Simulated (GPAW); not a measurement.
# GaAs (F-43m) in GPAW: settings compared

One crystal, GaAs, is run at these levels: BEEF-vdW, PBE, OLYP; tasks: equation of state, band structure.

Program: GPAW 26.7.0. These are calculated values, not measurements. Logs are shortened: lines on timing, memory, paths and dates and some standing lists are left out, and cuts for length are marked. The log counts tension as positive stress, the text compression.

**Experimental background.**

“Evidence of valence band perturbations in GaAsN/GaAs(001): A combined variable-angle spectroscopic ellipsometry and modulated photoreflectance investigation”, 2008, arxiv:0805.2212 reports, for a bulk crystal of GaAs at 300 K: band gap 1.418 ± 0.005 eV (direct).

The runs below are set against these values where they give the same quantity.

## Step 1: The structure

The structure is cubic, space group F-43m (No. 216). The conventional cell has a = 5.654 Å, b = 5.654 Å, c = 5.654 Å, α = 90.00°, β = 90.00°, γ = 90.00°. As (site symmetry -43m) has 4 Ga at 2.45 Å as nearest neighbours. Ga (site symmetry -43m) has 4 As at 2.45 Å as nearest neighbours.

## Step 2: Equation of state, BEEF-vdW

File run.py:

```python
from ase.eos import EquationOfState
from ase.io import Trajectory, read
from ase.units import GPa
from gpaw import GPAW, PW

atoms = read('POSCAR')

traj = Trajectory('eos.traj', 'w')
volumes, energies = [], []
for x in [0.94, 0.96, 0.98, 1.0, 1.02, 1.04, 1.06]:
    a = atoms.copy()
    a.set_cell(atoms.cell * x**(1 / 3), scale_atoms=True)
    calc = GPAW(mode=PW(600),
                xc={'name': 'BEEF-vdW', 'backend': 'libvdwxc'},
                kpts={'size': (8, 8, 8), 'gamma': True},
                occupations={'name': 'fermi-dirac', 'width': 0.05},
                nbands=11,
                convergence={'density': 1e-05, 'energy': 1e-05},
                maxiter=150,
                txt=f'eos-{x:.2f}.txt')
    a.calc = calc
    energies.append(a.get_potential_energy(force_consistent=True))
    volumes.append(a.get_volume())
    calc.write(f'eos-{x:.2f}.gpw')
    traj.write(a)
    print(f'{x:.2f} {volumes[-1]:10.4f} A^3 {energies[-1]:14.6f} eV', flush=True)

v0, e0, B = EquationOfState(volumes, energies, eos='birchmurnaghan').fit()
print(f'V0 = {v0:.4f} A^3, E0 = {e0:.6f} eV, B0 = {B / GPa:.2f} GPa')
```

File POSCAR:

```
GaAs
1.0
    0.0000000000      2.8268500000      2.8268500000
    2.8268500000      0.0000000000      2.8268500000
    2.8268500000      2.8268500000      0.0000000000
As Ga
1 1
Direct
    0.7500000000      0.7500000000      0.7500000000
    0.0000000000      0.0000000000      0.0000000000
```

Potentials or basis: GPAW PAW data sets (gpaw-data 1.2.1), pw.

The run is started by

```console
> OMP_NUM_THREADS=1 python run.py
```

The log of the run:

```text
__  _  _
 | _ |_)|_||  |
 |__||  | ||/\| - 26.7.0

Input parameters:
  mode=PW(ecut=600.0),
  convergence={'density': 1e-05, 'energy': 1e-05},
  kpts=MonkhorstPack(size=(8, 8, 8), gamma=True),
  maxiter=150,
  nbands=11,
  occupations=Occupations(name='fermi-dirac', width=0.05),
  xc=XC(name='BEEF-vdW', backend='libvdwxc')

Diagonalizing LCAO Hamiltonian
Converting LCAO to pw mode

                    As

       Ga

Atoms  # Å, Bohr magnetons
|   | symbol |        x |        y |        z |    initial magnetic moments |
|---|--------|----------|----------|----------|-----------------------------|
| 0 |     As | 4.153714 | 4.153714 | 4.153714 | ( 0.0000,  0.0000,  0.0000) |
| 1 |     Ga | 0.000000 | 0.000000 | 0.000000 | ( 0.0000,  0.0000,  0.0000) |

Unit cell  # Å
| periodic |        x |        y |        z |  lengths |    angles |
|----------|----------|----------|----------|----------|-----------|
|      yes | 0.000000 | 2.769143 | 2.769143 | 3.916160 | 60.000000 |
|      yes | 2.769143 | 0.000000 | 2.769143 | 3.916160 | 60.000000 |
|      yes | 2.769143 | 2.769143 | 0.000000 | 3.916160 | 60.000000 |

Number of symmetries: 24
Symmetry operations  # r_c * U_cc + t_c -> r_c
|    | kind |            matrix            |
|----|------|------------------------------|
|  0 |  E   |  1, 0, 0,  0, 1, 0,  0, 0, 1 |
|  1 |  σ   |  1, 0, 0,  0, 0, 1,  0, 1, 0 |
|  2 |  σ   |  1, 0,-1,  0, 1,-1,  0, 0,-1 |
|  3 |  C3  |  1, 0,-1,  0, 0,-1,  0, 1,-1 |
|  4 |  C3  |  1,-1, 0,  0,-1, 1,  0,-1, 0 |
|  5 |  σ   |  1,-1, 0,  0,-1, 0,  0,-1, 1 |
|  6 |  σ   |  0, 1, 0,  1, 0, 0,  0, 0, 1 |
|  7 |  C3  |  0, 1, 0,  0, 0, 1,  1, 0, 0 |
|  8 |  C2  |  0, 1,-1,  1, 0,-1,  0, 0,-1 |
|  9 |  S4  |  0, 1,-1,  0, 0,-1,  1, 0,-1 |
| 10 |  C3  |  0, 0, 1,  1, 0, 0,  0, 1, 0 |
| 11 |  σ   |  0, 0, 1,  0, 1, 0,  1, 0, 0 |
| 12 |  S4  |  0, 0,-1,  1, 0,-1,  0, 1,-1 |
| 13 |  C3  |  0, 0,-1,  0, 1,-1,  1, 0,-1 |
| 14 |  S4  |  0,-1, 1,  1,-1, 0,  0,-1, 0 |
| 15 |  C2  |  0,-1, 1,  0,-1, 0,  1,-1, 0 |
| 16 |  C3  |  0,-1, 0,  1,-1, 0,  0,-1, 1 |
| 17 |  S4  |  0,-1, 0,  0,-1, 1,  1,-1, 0 |
| 18 |  S4  | -1, 1, 0, -1, 0, 1, -1, 0, 0 |
| 19 |  C3  | -1, 1, 0, -1, 0, 0, -1, 0, 1 |
| 20 |  C3  | -1, 0, 1, -1, 1, 0, -1, 0, 0 |
| 21 |  S4  | -1, 0, 1, -1, 0, 0, -1, 1, 0 |
| 22 |  σ   | -1, 0, 0, -1, 1, 0, -1, 0, 1 |
| 23 |  C2  | -1, 0, 0, -1, 0, 1, -1, 1, 0 |

BZ-sampling:
  Number of BZ points: 512
  Number of IBZ points: 29

  Monkhorst-Pack size: [8, 8, 8]
  Monkhorst-Pack shift: [0.0625, 0.0625, 0.0625]

K-points  # in reciprocal-cell coordinates
|     |                                coordinates |     weight |
|-----|--------------------------------------------|------------|
|   0 | (  0.00000000,   0.00000000,   0.00000000) | 0.00195312 |
|   1 | (  0.12500000,   0.12500000,   0.00000000) | 0.01171875 |
|   2 | (  0.12500000,   0.12500000,   0.12500000) | 0.01562500 |
|   3 | (  0.25000000,   0.12500000,   0.12500000) | 0.02343750 |
|   4 | (  0.25000000,   0.25000000,   0.00000000) | 0.01171875 |
|   5 | (  0.25000000,   0.25000000,   0.12500000) | 0.04687500 |
|   6 | (  0.25000000,   0.25000000,   0.25000000) | 0.01562500 |
|   7 | (  0.37500000,   0.25000000,  -0.37500000) | 0.04687500 |
|   8 | (  0.37500000,   0.25000000,   0.12500000) | 0.04687500 |
|   9 | (  0.37500000,   0.25000000,   0.25000000) | 0.04687500 |
| ... |                                            |            |
|  28 | (  0.50000000,   0.50000000,   0.50000000) | 0.00781250 |

Plane wave coefficients: 1428
Cutoff: 600.0 eV

Spin-components: 1 (collinear spins)
Bands:           11
Projectors:      10
Spin-degeneracy: 2
Datatype:        complex128

Parallelization:
  kpt:    1
  domain: 1
  band:   1

Density:
  Valence electrons: 8.0
  Components: 1
  Grid points: [24 24 24]
  Charge: 0.0  # |e|

Potential:
  Grid points: [24 24 24]

species:
  As:
    name:    Arsenic
    Z:       33.0
    valence: 5
    core:    28
    charge:  0.0  # [|e|]
    compensation charges:
      type: gauss
      rc: 0.33  # [Å]
      lmax: 2
    cutoffs:
      filter: 1.87  # [Å]
      core: 2.96  # [Å]
    projectors
    | kind |    occ | energy [eV] | rcut [Å] |
    |------|--------|-------------|----------|
    |   4s |  2.000 |     -14.487 |    1.058 |
    |   4p |  3.000 |      -5.196 |    1.058 |
    |    s |        |      12.725 |    1.058 |
    |    p |        |      22.016 |    1.058 |
    |    d |        |       0.000 |    1.058 |

    Using partial waves for As as LCAO basis

  Ga:
    name:    Gallium
    Z:       31.0
    valence: 3
    core:    28
    charge:  0.0  # [|e|]
    compensation charges:
      type: gauss
      rc: 0.37  # [Å]
      lmax: 2
    cutoffs:
      filter: 2.06  # [Å]
      core: 4.17  # [Å]
    projectors
    | kind |    occ | energy [eV] | rcut [Å] |
    |------|--------|-------------|----------|
    |   4s |  2.000 |      -8.945 |    1.164 |
    |   4p |  1.000 |      -2.580 |    1.164 |
    |    s |        |      18.266 |    1.164 |
    |    p |        |      24.631 |    1.164 |
    |    d |        |       0.000 |    1.164 |

    Using partial waves for Ga as LCAO basis

Reference energy: -114387.645129  # eV

eigensolver:
  PPCG
  Converge bands: occupied
  niter=2

density mixing:
  MSR1-Mixer
  Pratt-step length: 0.05
  Maximum mixing coefficient: 0.75
  Old densities: 10
  SVD Regularization: 0.005
  Good broyden scale: 1.0
  Trust region scale: 1.0
  Backstep threshold: 4.0
  History deletion threshold: 6.0
  Fourier metric: weight=20.0, sigma=0.015

occupation numbers:
  Fermi-Dirac:
    width: 0.0500  # eV

poisson solver:
  ecut: 4800.0  # eV

xc functional:
  name: vdW-BEEF with libvdwxc
  Mode: serial
  Semilocal: BEEVDW with 2 nearest neighbor stencil
  Corresponding non-local functional: vdW-DF2
  Local blocksize: 48 x 48 x 48
  PAW datasets: PBE

convergence criteria:
- Maximum integral of absolute [dens]ity change: 1e-05 electrons / valence electron
- Maximum [total energy] change in last 3 cyles: 1e-05 eV / valence electron
- Maximum integral of absolute [eigenst]ate change: 4e-08 eV^2 / valence electron
maximum number of iterations: 150

SCF iterations
|iter     | |      energy | eigst |  dens |
|---------|-|-------------|-------|-------|
|iter:   1| | -174.297846 | -0.58 |       |
|iter:   2| | -174.279640 | -2.85 | -0.88 |
|iter:   3| | -174.180324 | -1.97 | -0.91 |
|iter:   4| | -174.182960 | -3.57 | -1.48 |
|iter:   5| | -174.183449 | -4.58 | -1.98 |
|iter:   6| | -174.183459 | -5.48 | -2.74 |
|iter:   7| | -174.183461c| -7.38 | -3.54 |
|iter:   8| | -174.183461c| -7.96c| -3.94 |
|iter:   9| | -174.183461c| -8.45c| -5.18c|

Converged in 9 steps
Energy contributions relative to reference atoms: (reference = -114387.645129)

Energy contributions:
  Kinetic:          41.528708
  Coulomb:         -36.528997
  Zero:              0.081328
  External:          0.000000
  Xc:             -179.264499
  Entropy:          -0.000000
  Spinorbit:         0.000000
  ----------------------------
  Free energy:    -174.183461
  Extrapolated:   -174.183461

dipole moment: (-10.641122, -10.641122, -10.641122)  # |e|*Ang

Fermi level: 6.009
Eigenvalues  # (at kpt = [0.000, 0.000, 0.000])
| band index |      eig [eV] | occ [0-2] |
|------------|---------------|-----------|
|          0 |        -7.681 |     2.000 |
|          1 |         5.418 |     2.000 |
|          2 |         5.418 |     2.000 |
|          3 |         5.418 |     2.000 |
|          4 |         6.549 |     0.000 |
|          5 |         9.283 |     0.000 |
|          6 |         9.283 |     0.000 |
|          7 |         9.283 |     0.000 |
|          8 |        13.475 |     0.000 |
|          9 |        15.627 |     0.000 |
|         10 |        15.627 |     0.000 |

Gap: 1.131 eV
Transition (v -> c):
  (s=0, k=0, n=3, [0.00, 0.00, 0.00]) -> (s=0, k=0, n=4, [0.00, 0.00, 0.00])
No difference between direct/indirect transitions
# Writing to eos-0.94.gpw (mode='')
```

Run time: 58 s. Hardware: 1 thread of Intel Xeon Platinum 8488C (Sapphire Rapids), shared host; peak memory 0.29 GiB.

What came out:

```
Equilibrium volume : 24.33 Å³/atom (rough: see the caveat)
Bulk modulus       : 58 GPa (rough)
```

Energy against volume, from the lowest point:
```tsv
volume (Å³/atom)	energy (meV/atom)
21.234	93.40
21.686	64.89
22.138	42.33
22.590	25.11
23.041	12.67
23.493	4.55
23.945	0.00
```

Caveat: the minimum lies near or beyond the end of the volumes run; the PAW data sets were made with another functional, which shifts forces and pressure a little.

[end of part 1 of 3]
